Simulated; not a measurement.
# LaBi (P1): convergence with k mesh

Aim: find how far k mesh must go before the results for LaBi settle, at LDA. This setting moves, with any that are tied to it; all else stays.

Program: an electronic-structure code. These are calculated values, not measurements. Logs are shortened: lines on timing, memory, paths and dates and some standing lists are left out, and cuts for length are marked.

## Step 1: The cell of the first run

The typed cell holds 2 atoms: a = 4.642 Å, b = 4.642 Å, c = 4.642 Å, α = 60.00°, β = 60.00°, γ = 60.00°.

The cell isn't the ideal one: atoms moved at random, drawn with an rms of 0.05 Å.

## Step 2: With k mesh 2 × 2 × 2

input.yaml

```yaml
crystal:
  lattice:
    - [0.0, 3.2825, 3.2825]
    - [3.2825, 0.0, 3.2825]
    - [3.2825, 3.2825, 0.0]
  atoms:
    - { symbol: Bi, position: [0.498892, 0.504286, 0.478635] }
    - { symbol: La, position: [0.004379, 0.004276, -0.003459] }
hamiltonian:
  xc: lda
  pseudopotentials: { kind: paw }
kpoints:
  mp_grid: { grid: [2, 2, 2] }
scf:
  occupations: { method: fermi_dirac, width: 0.05 }
output:
  forces: true
  stress: true
  eigenvalues: true
```

Potentials or basis: built-in PAW.

On the command line:

```console
$ dft run input.yaml --threads 2 --pin off --max-ram 5632MiB --backend cpu --events-out ev --progress --plain --runs-dir out
```

What it wrote:

```text
Warning: RAYON_NUM_THREADS=2 ignored (pool sized by the plan → 2); use --threads N
Engine: dft, x86_64-unknown-linux-gnu
Pseudopotentials: kind: paw
Pseudopotential: Bi, paw, valence charge 15, recommended cutoff 420 eV (normal), Bi.paw
Pseudopotential: La, paw, valence charge 11, recommended cutoff 420 eV (normal), La.paw
Functional definition: SPW92
  exchange = slater_x
  correlation = pw_c
Crystal: 2 atoms, lattice volume = 70.737 Å³
Basis set: ecut = 420 eV, 1411 PW (Γ)
Bands: 17, of which v1, the nominal top of the filled ones, is band 13 counted from 1 (12 counted from 0)
Symmetry: 1 space group operations
Space group: P1 (ITA 1), of the structure as read, at distance tolerance 4.1e-5 Å
k-points: 8
Non-local potential: Bi, projectors of the file, l = 0: 2, l = 1: 2, l = 2: 2, l = 3: 2
Non-local potential: La, projectors of the file, l = 0: 3, l = 1: 2, l = 2: 2, l = 3: 3
PAW form: soft (Blöchl's): semilocal exchange-correlation on the pseudo side does not see the compensation charge
PAW frozen core: Bi, regenerated for the run's functional, and the local potential with it (the file was generated under x = pbe(κ = 0.804, μ = 0.2195149727645171), c = pbe(β = 0.06672455060314922))
PAW frozen core: La, regenerated for the run's functional, and the local potential with it (the file was generated under x = pbe(κ = 0.804, μ = 0.2195149727645171), c = pbe(β = 0.06672455060314922))
PAW one-centre angular grid: Bi, 590 points (default); XC on 64 Gauss nodes
PAW one-centre angular grid: La, 590 points (default); XC on 64 Gauss nodes
Initial density: superposition of atomic densities (neutral atoms: chi_scale 0, normalization atom), corrected by the library's trained network
Initial wavefunctions: pseudopotential atomic-orbital guess
Functional: x = slater, c = lda
SCF iter   1: F=—  HF=-18163.287297 eV  |F-HF|=—  |Δ(HF+E_count)|=         —  Δρ=7.92e-3  dr2=5.75e-2  ethr=1.77e-3  ⟨swp⟩=4.6  Hψ=587  notcnv=0
preconditioner: auto → none  [insulator: Δε(μ)=0.167 eV  Ē_g=15.838 eV  σ=0.050 eV  W_gap=0.68  n_scr=14 (ndim 8)  ℏωp=21.6 eV  f_vac=0.000  D(μ)=2.81/eV (n_scr^D=14)  ε∞_Penn≈2.9]
SCF iter   2: F=—  HF=-18163.278200 eV  |F-HF|=—  |Δ(HF+E_count)|=   9.10e-3  Δρ=3.85e-3  dr2=2.04e-2  ethr=2.21e-4  ⟨swp⟩=3.5  Hψ=371  notcnv=0
SCF iter   3: F=—  HF=-18163.272443 eV  |F-HF|=—  |Δ(HF+E_count)|=   5.76e-3  Δρ=1.65e-3  dr2=1.30e-3  ethr=7.85e-5  ⟨swp⟩=3.4  Hψ=250  notcnv=0
SCF iter   4: F=—  HF=-18163.272386 eV  |F-HF|=—  |Δ(HF+E_count)|=   5.67e-5  Δρ=2.48e-4  dr2=4.56e-5  ethr=5.01e-6  ⟨swp⟩=2.0  Hψ=204  notcnv=0
SCF iter   5: F=—  HF=-18163.272369 eV  |F-HF|=—  |Δ(HF+E_count)|=   1.76e-5  Δρ=7.10e-5  dr2=3.82e-6  ethr=1.75e-7  ⟨swp⟩=2.2  Hψ=233  notcnv=0
SCF iter   6: F=—  HF=-18163.272368 eV  |F-HF|=—  |Δ(HF+E_count)|=   5.61e-7  Δρ=1.61e-5  dr2=2.29e-7  ethr=1.47e-8  ⟨swp⟩=2.0  Hψ=225  notcnv=0
SCF iter   7: F=-18163.272368 eV  HF=-18163.272368 eV  |F-HF|=3.54e-8  |Δ(HF+E_count)|=   4.84e-8  Δρ=6.61e-6  dr2=4.03e-8  ethr=3.85e-10  ⟨swp⟩=8.5  Hψ=788  notcnv=0
SCF 1 converged in 7 iterations: F = -18163.272368 eV  dr2 = 4.03e-8
SCF converged after 7 iterations
Free energy (F): -18163.272368 eV
Harris-Foulkes:  -18163.272368 eV  (|F-HF|=3.54e-8)
Internal energy: -18163.247453 eV  (E = F + TS)
E sigma→0 (E₀):  -18163.259910 eV
Entropy (-TS):   -0.024915 eV (-12.458 meV/atom)
Fermi energy:    10.061135 eV
--- Per-component energies (eV) ---
  E_band       = -148.626534
  E_kinetic    = 497.276425
  E_local      = -1947.064012  (includes V_loc(G=0)·N_el)
  E_nonlocal   = 662.385374
  E_hartree    = 643.968629
  E_xc         = -287.823481
  E_vxc        = -290.951559  (∫ρ·V_xc dr)
  E_paw        = -15598.841439  (= ΣΔE_a)
  E_vpaw       = -358.211783  (= ΣTr[D̂ρ^β])
  E_aug_tail   = -0.000536  (compensation charges beyond the density's cutoff)
  E_ewald      = -2133.466244
  E_core_change = 0.317832  (= ΣΔE_core)
  E_smearing   = -0.024915  (= −TS)
  E_closure    = 0.000000  (closes the sum)
  Σ components = -18163.272368   (vs F -18163.272368, Δ=0.00e0)
--- Forces (eV/Å), atoms counted from 1 ---
  atom   1  Bi     0.31810549     0.39349811     0.10770872
  atom   2  La    -0.31814542    -0.39357754    -0.10770141
  max |Σ_I F_I| component: 7.94e-5 eV/Å
--- Stress (GPa, compression-positive) ---
       -1.000787      -0.144774      -0.016168
       -0.144774      -0.874484      -0.030687
       -0.016168      -0.030687      -1.068354
  P = ⅓ Tr σ = -0.9812 GPa (-9.812 kbar)
--- Band table (eV; the first three rows and the last of 8) ---
  k-point 0: bands = ["-22.5458", "-11.7847", "-11.7823", "-11.7257", "-11.7254", "-11.7229", "-6.1615", "-6.1578", "-6.1510", "-0.6557", "10.1552", "10.1680", "10.1785", "11.2482", "11.2736", "11.2894", "11.8902"]
  k-point 1: bands = ["-22.5287", "-11.8025", "-11.7995", "-11.7250", "-11.7193", "-11.7165", "-6.5261", "-6.1234", "-6.1179", "0.3976", "6.6524", "8.3022", "8.3077", "11.7854", "12.0182", "12.0205", "12.1939"]
  k-point 2: bands = ["-22.5287", "-11.8016", "-11.8001", "-11.7235", "-11.7190", "-11.7179", "-6.5281", "-6.1238", "-6.1184", "0.4000", "6.6542", "8.3089", "8.3163", "11.7852", "12.0181", "12.0197", "12.1924"]
  k-point 7: bands = ["-22.5287", "-11.8025", "-11.7998", "-11.7252", "-11.7192", "-11.7166", "-6.5244", "-6.1232", "-6.1179", "0.3959", "6.6524", "8.2981", "8.3004", "11.7852", "12.0187", "12.0210", "12.1941"]
```

It took 0.6 s on 2 threads of Intel Xeon 6975P-C (Granite Rapids), shared host; peak memory 0.36 GiB.

What came out:

```
Free energy            : -18163.2724 eV
Pressure               : -1.0 GPa
Largest force          : 0.517 eV/Å
Band gap on the k mesh : none (metal or under the smearing width)
```

## Step 3: With k mesh 3 × 3 × 3

input.yaml: that of step 2 with these lines changed.

```diff
@@ -12,3 +12,3 @@
 kpoints:
-  mp_grid: { grid: [2, 2, 2] }
+  mp_grid: { grid: [3, 3, 3] }
 scf:
```

Potentials or basis: built-in PAW.

On the command line:

```console
$ dft run input.yaml --threads 2 --pin off --max-ram 5632MiB --backend cpu --events-out ev --progress --plain --runs-dir out
```

Wall time 0.78 s (2 threads of Intel Xeon 6975P-C (Granite Rapids), shared host); peak memory 0.39 GiB.

What came out:

```yaml
Free_energy: -18163.9665 eV
Pressure: -1.3 GPa
Largest_force: 0.216 eV/Å
Band_gap_on_the_k_mesh: none (metal or under the smearing width)
```

## Step 4: With k mesh 4 × 4 × 4

input.yaml: that of step 3 with these lines changed.

```diff
@@ -12,3 +12,3 @@
 kpoints:
-  mp_grid: { grid: [3, 3, 3] }
+  mp_grid: { grid: [4, 4, 4] }
 scf:
```

On the command line:

```console
$ dft run input.yaml --threads 2 --pin off --max-ram 5632MiB --backend cpu --events-out ev --progress --plain --runs-dir out
```

Run time: 1.4 s. Hardware: 2 threads of Intel Xeon 6975P-C (Granite Rapids), shared host; peak memory 0.43 GiB.

Results:

```
Free energy            : -18164.0942 eV
Pressure               : -1.3 GPa
Largest force          : 0.336 eV/Å
Band gap on the k mesh : none (metal or under the smearing width)
```

## Step 5: With k mesh 5 × 5 × 5

input.yaml: that of step 4 with these lines changed.

```diff
@@ -12,3 +12,3 @@
 kpoints:
-  mp_grid: { grid: [4, 4, 4] }
+  mp_grid: { grid: [5, 5, 5] }
 scf:
```

On the command line:

```console
$ dft run input.yaml --threads 2 --pin off --max-ram 5632MiB --backend cpu --events-out ev --progress --plain --runs-dir out
```

It took 3.1 s on 2 threads of Intel Xeon 6975P-C (Granite Rapids), shared host; peak memory 0.46 GiB.

What came out:

| Quantity | Value |
| --- | --- |
| Free energy | -18164.1205 eV |
| Pressure | -1.4 GPa |
| Largest force | 0.311 eV/Å |
| Band gap on the k mesh | none (metal or under the smearing width) |

## Step 6: With k mesh 6 × 6 × 6

input.yaml: that of step 5 with these lines changed.

```diff
@@ -12,3 +12,3 @@
 kpoints:
-  mp_grid: { grid: [5, 5, 5] }
+  mp_grid: { grid: [6, 6, 6] }
 scf:
```

Potentials or basis: built-in PAW.

On the command line:

```console
$ dft run input.yaml --threads 2 --pin off --max-ram 5632MiB --backend cpu --events-out ev --progress --plain --runs-dir out
```

It took 3.6 s on 2 threads of Intel Xeon 6975P-C (Granite Rapids), shared host; peak memory 0.49 GiB.

Results (log left out):

```
Free energy            : -18164.1295 eV
Pressure               : -1.4 GPa
Largest force          : 0.319 eV/Å
Band gap on the k mesh : none (metal or under the smearing width)
```

## Step 7: With k mesh 8 × 8 × 8

input.yaml: that of step 6 with these lines changed.

```diff
@@ -12,3 +12,3 @@
 kpoints:
-  mp_grid: { grid: [6, 6, 6] }
+  mp_grid: { grid: [8, 8, 8] }
 scf:
```

On the command line:

```console
$ dft run input.yaml --threads 2 --pin off --max-ram 5632MiB --backend cpu --events-out ev --progress --plain --runs-dir out
```

It took 7.8 s on 2 threads of Intel Xeon 6975P-C (Granite Rapids), shared host; peak memory 0.65 GiB.

It converged, with:

| Quantity | Value |
| --- | --- |
| Free energy | -18164.1344 eV |
| Pressure | -1.4 GPa |
| Largest force | 0.332 eV/Å |
| Band gap on the k mesh | none (metal or under the smearing width) |

## Step 8: With k mesh 10 × 10 × 10

input.yaml: that of step 7 with these lines changed.

```diff
@@ -12,3 +12,3 @@
 kpoints:
-  mp_grid: { grid: [8, 8, 8] }
+  mp_grid: { grid: [10, 10, 10] }
 scf:
```

On the command line:

```console
$ dft run input.yaml --threads 2 --pin off --max-ram 5632MiB --backend cpu --events-out ev --progress --plain --runs-dir out
```

It took 16 s on 2 threads of Intel Xeon 6975P-C (Granite Rapids), shared host; peak memory 0.91 GiB.

The run converged. Its results:

```
Free energy            : -18164.1354 eV
Pressure               : -1.4 GPa
Largest force          : 0.335 eV/Å
Band gap on the k mesh : none (metal or under the smearing width)
```

## Step 9: With k mesh 12 × 12 × 12

input.yaml: that of step 8 with these lines changed.

```diff
@@ -12,3 +12,3 @@
 kpoints:
-  mp_grid: { grid: [10, 10, 10] }
+  mp_grid: { grid: [12, 12, 12] }
 scf:
```

Potentials or basis: built-in PAW.

On the command line:

```console
$ dft run input.yaml --threads 2 --pin off --max-ram 5632MiB --backend cpu --events-out ev --progress --plain --runs-dir out
```

Wall time 25 s (2 threads of Intel Xeon 6975P-C (Granite Rapids), shared host); peak memory 1.3 GiB.

It converged, with:

* Free energy: -18164.1355 eV
* Pressure: -1.4 GPa
* Largest force: 0.334 eV/Å
* Band gap on the k mesh: none (metal or under the smearing width)

## Step 10: Result

| k mesh | energy less the tightest run, at zero smearing (meV/atom) | pressure (GPa) | largest force (eV/Å) | SCF cycles | CPU time (s) | peak memory (GiB) |
| --- | --- | --- | --- | --- | --- | --- |
| 2 × 2 × 2 | 437.31 | -0.98 | 0.517 | 7 | 0.94 | 0.36 |
| 3 × 3 × 3 | 88.59 | -1.28 | 0.216 | 6 | 1.3 | 0.39 |
| 4 × 4 × 4 | 20.92 | -1.30 | 0.336 | 6 | 2.6 | 0.43 |
| 5 × 5 × 5 | 7.94 | -1.37 | 0.311 | 6 | 5.6 | 0.46 |
| 6 × 6 × 6 | 3.19 | -1.38 | 0.319 | 6 | 7 | 0.49 |
| 8 × 8 × 8 | 0.62 | -1.40 | 0.332 | 6 | 15 | 0.65 |
| 10 × 10 × 10 | 0.08 | -1.40 | 0.335 | 6 | 32 | 0.91 |
| 12 × 12 × 12 | 0.00 | -1.40 | 0.334 | 6 | 49 | 1.3 |

Against the tightest run, the energy stays within 1 meV/atom from 8 × 8 × 8 on; the pressure stays within 0.1 GPa from 5 × 5 × 5 on; the largest force stays within 0.005 eV/Å from 8 × 8 × 8 on. Meshes of other sizes hit other points, so gaps and Fermi surfaces needn't settle smoothly. The tightest run that finished is the yardstick and may itself not be fully converged.

Caveats: spin-orbit coupling is left out, which moves the levels of the heavy elements; the PAW data sets come from PBE, with cores solved anew for the run's functional, which leaves a small shift of forces and pressure.
